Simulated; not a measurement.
Ti$_{2}$C at several levels of theory

Method: plane-wave DFT with PAW. The atoms stay where they are, in a cell that isn't relaxed at these levels; pressure is positive in compression.

```xyz
3
Lattice="1.5407 0.8895 4.8138 -1.5407 0.8895 4.8138 0.0000 -1.7790 4.8138" Properties=species:S:1:pos:R:3 pbc="T T T"
Ti    0.0000    0.0000    3.5453
Ti    0.0000    0.0000   10.8960
C     0.0000    0.0000    7.2207
```

```json
{
  "occupation rule": "Gaussian smearing, 0.1 eV",
  "spin treatment": "unpolarised"
}
```

```
functional mesh cutoff (eV) gap on mesh (eV) P (GPa) largest force (eV/Å)
       PBE  18×18×18          420             metal      0.6                 0.003
       LDA  18×18×18          420             metal     -9.3                 0.387
    PBEsol  18×18×18          420             metal     -4.7                 0.199
    r2SCAN  18×18×18          500             metal     -0.5                 0.084
```

Rough cost on one shared core, as a multiple of the first run's: LDA 0.6, PBEsol 0.6, r2SCAN 1.2.

Wall time of the runs with 3 atoms in the input: PBEsol single point, 24 s; LDA single point, 26 s; PBE single point, 39 s; r2SCAN single point, 47 s. They ran on one thread of Intel Xeon Platinum 8259CL (Skylake/Cascade Lake). Each time covers all that its run computed. The hosts were shared with other jobs. The program was a development build.
